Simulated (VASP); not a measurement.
Crystal: SiO2 (Quartz).

```
Si O
1.0
     4.91580    0.00000    0.00000
    -2.45790    4.25721    0.00000
     0.00000    0.00000    5.40910
Si O
3 6
Direct
  0.53030 0.00000 0.33333
  0.00000 0.53030 0.66667
  0.46970 0.46970 0.00000
  0.14620 0.41420 0.88100
  0.58580 0.73200 0.21433
  0.26800 0.85380 0.54767
  0.41420 0.14620 0.11900
  0.73200 0.58580 0.78567
  0.85380 0.26800 0.45233
```

| Property | Result |
| --- | --- |
| Program | VASP 6.6.1 |
| Task | relaxation of cell and atoms |
| Functional | PBEsol |
| Potentials or basis | VASP PAW PBE potentials, release 64 (Si, O) |
| Cutoff | 600 eV |
| k mesh | 6 × 6 × 5 |
| Occupations | gaussian, width 0.03 eV |
| Spin | no spin polarisation |

At the start: pressure 4.6 GPa; volume 12.58 Å³/atom.

Question: How do energy, volume and symmetry change on relaxing?

Answer: Over 7 steps the energy falls by 4.3 meV/atom and the volume is 12.83 Å³/atom (+2.0 %); space group P3_121 (No. 152, to 0.05 Å).

Step by step:
| step | energy change (eV) | largest force (eV/Å) | pressure (GPa) | volume (Å³) |
| --- | --- | --- | --- | --- |
| 1 | 0.0000 | 0.3017 | 4.60 | 113.20 |
| 2 | 0.0445 | 0.3965 | -6.18 | 119.22 |
| 3 | -0.0386 | 0.0140 | -0.06 | 115.59 |
| 4 | -0.0386 | 0.0173 | 0.04 | 115.54 |
| 5 | -0.0387 | 0.0130 | 0.03 | 115.52 |
| 6 | -0.0387 | 0.0195 | 0.04 | 115.50 |
| 7 | -0.0387 | 0.0082 | 0.02 | 115.50 |

Final structure:
```xyz
9
Lattice="4.9493 0.0000 0.0000 -2.4746 4.2862 0.0000 0.0000 0.0000 5.4446" Properties=species:S:1:pos:R:3 pbc="T T T"
Si    2.6241    0.0000    1.8149
Si   -1.3121    2.2725    3.6297
Si    1.1626    2.0136    0.0000
O    -0.3035    1.7694    4.7995
O     1.0941    3.1386    1.1697
O    -0.7905    3.6644    2.9846
O     1.6841    0.6218    0.6451
O     2.1711    2.5168    4.2749
O     3.5687    1.1476    2.4600
```

Caveat: the PAW data sets were made with another functional, which shifts forces and pressure a little.

Cost: the PBEsol cell relaxation behind this (9 atoms in its input) took 76 s (wall time) on 4 MPI ranks of Intel Xeon 6975P-C (Granite Rapids). Command: `mpirun -np 4 vasp_std > vasp.out`. The host was shared with other jobs, which can slow a run.
